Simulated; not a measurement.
Runs of the program on InP. It takes space group P6_3mc (No. 186, hexagonal). The conventional cell has a = 4.168 Å, b = 4.168 Å, c = 6.840 Å, α = 90.00°, β = 90.00°, γ = 120.00°. In (site symmetry 3m) is surrounded by 4 P at 2.55 to 2.56 Å. P (site symmetry 3m) has 4 In at 2.55 to 2.56 Å as nearest neighbours. Measurements of this composition are mostly on another form, of space group No. 216.

```tsv
task	level	potentials or basis	spin	cell	k mesh	cutoff (eV)	smearing	atoms under strain	points for each segment of the path	gap on the mesh (eV)	pressure (GPa)
Born charges	LDA	built-in PAW	off	as given	7 × 7 × 4	420	fixed	-	-	(a)	-
elastic constants	PBE	built-in PAW	off	as given	6 × 6 × 4	420	fixed	clamped	-	0.66	1.7
single point	PBE	built-in PAW	off	as given	7 × 7 × 4	800	fermi-dirac 0.05 eV	-	-	0.66	1.7
band structure	r2SCAN	built-in PAW	SOC, no magnetisation	as given	7 × 7 × 4	500	fermi-dirac 0.05 eV	-	14	1.08	0.0
relaxation of cell and atoms	BLYP	built-in PAW	off	relaxed	7 × 7 × 4	420	fermi-dirac 0.05 eV	-	-	-	0.0
phonons	PBEsol	built-in PAW	off	as given	6 × 6 × 4	420	fixed	-	-	0.56	-
```

**Question.** Fill in the values left out.

**Answer.** (a) 0.42.

Caveats: spin-orbit coupling is left out, which moves the levels of the heavy elements (some runs); the PAW data sets come from PBE, with cores solved anew for the run's functional, which leaves a small shift of forces and pressure (some runs); odd divisions of the mesh miss points on the zone boundary, where band edges often lie, so the gap on the mesh can be too wide (some runs); the plane-wave basis is chosen anew once the cell has moved, so the energies of steps on either side of that aren't comparable (some runs).

A k mesh can miss the band edges, and rows without SOC leave out spin-orbit coupling on In.

Timing: 6 timed runs behind this took 7.5 s to 2.9 min of wall time each (median 69 s), on 2 threads of Arm Neoverse V1. Of these: PBE single point (4 atoms), 7.5 s; BLYP cell relaxation (4 atoms), 12 s; PBE elastic-constant run (4 atoms), 27 s; PBEsol phonon run, 2.3 min; r2SCAN band structure with spin-orbit coupling (4 atoms), 2.9 min. Launch command: `dft run input.yaml --threads 2 --pin off --max-ram 5120MiB --backend cpu --events-out ev --progress --plain --runs-dir out`. Each time covers all that its run computed. The hosts were shared, and the program was a development build.
